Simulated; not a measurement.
A plane-wave DFT run (scalar-relativistic PAW potentials unless the input names others): input and command.

```yaml
crystal:
  lattice:
    - [0.0, 2.5851881016, 2.5851881016]
    - [2.5851881016, 0.0, 2.5851881016]
    - [2.5851881016, 2.5851881016, 0.0]
  atoms:
    - { symbol: Si, position: [0.25, 0.25, 0.25] }
    - { symbol: Si, position: [0.75, 0.75, 0.75] }
    - { symbol: Ni, position: [0.0, 0.0, 0.0] }
basis:
  ecutwfc: 420
kpoints:
  mp_grid: { grid: [14, 14, 14] }
hamiltonian:
  xc: pbesol
scf:
  max_iter: 60
output:
  forces: true
  eigenvalues: true
  stress: true
relax:
  adjacent_minimum: "off"
  f_tol: 0.008
  max_steps: 50
  cell: { stress_tol: 0.08, p_target: 25.0 }
```

```bash
dft run input.yaml --threads 1 --pin off --max-ram 2560MiB --backend cpu --events-out ev --progress --plain --runs-dir out
```

**Question.** What is wrong with this input?

**Answer.** The program refuses it, because of no occupation method (scf.occupations: {"method": "gaussian", "width": 0.1} → not typed). With the sound run's settings it is accepted.

Abridged log:
```
Error: YAML parse error: `scf.occupations.method` is required: fixed only where the cell keeps a band gap throughout the run, explicit beside scf.occupations.values (under evaluate: without them), else a smearing such as fermi_dirac (scf.occupations.width is optional; its entry in the input reference gives the default)
```